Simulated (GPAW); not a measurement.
The system is GeAs.

```
As Ge
1.0
    -1.86660    1.86660    3.02904
     1.86660   -1.86660    3.02904
     1.86660    1.86660   -3.02904
As Ge
1 1
Direct
  0.41595 0.41595 0.00000
  0.99805 0.99805 0.00000
```

Measurements of this composition are mostly on another form, of space group No. 12.

```yaml
Program: GPAW 26.7.0
Task: single point
Functional: PBE
Potentials_or_basis: GPAW PAW data sets (gpaw-data 1.2.1)
Cutoff: 600 eV
Basis: pw
k_mesh: 10 × 10 × 10
Occupations: fermi-dirac, width 0.05 eV
Spin: no spin polarisation
```

On this cell: pressure -0.2 GPa; largest force under 0.003 eV/Å; band gap on the k mesh none (metal or under the smearing width).

The same run follows on a disturbed copy (atoms moved at random, drawn with an rms of 0.05 Å):

```xyz
2
Lattice="-1.8666 1.8666 3.0290 1.8666 -1.8666 3.0290 1.8666 1.8666 -3.0290" Properties=species:S:1:pos:R:3 pbc="T T T"
As   -0.0427    0.0608    2.5396
Ge    0.0136    0.0646    6.0488
```

Task: What changes?

Result: The energy (extrapolated to zero smearing) moves by +2.9 meV/atom; pressure -0.2 GPa; largest force 0.204 eV/Å; band gap on the k mesh none (metal or under the smearing width).

Forces in eV/Å, atoms in the order of the input:
```
As   0.168  0.012 -0.115
Ge  -0.168 -0.012  0.115
```

Stress tensor (GPa, compression positive):
```
 0.22  0.04  0.46
 0.04  0.16  0.03
 0.46  0.03 -1.03
```

Of two timed runs behind this (PBE single point; inputs of 2 atoms), the shorter took 17 s of wall time and the longer 2.4 min, on one thread of AMD EPYC 7R43 (Zen 3) or Intel Xeon 6975P-C (Granite Rapids). The hosts were shared with other jobs.
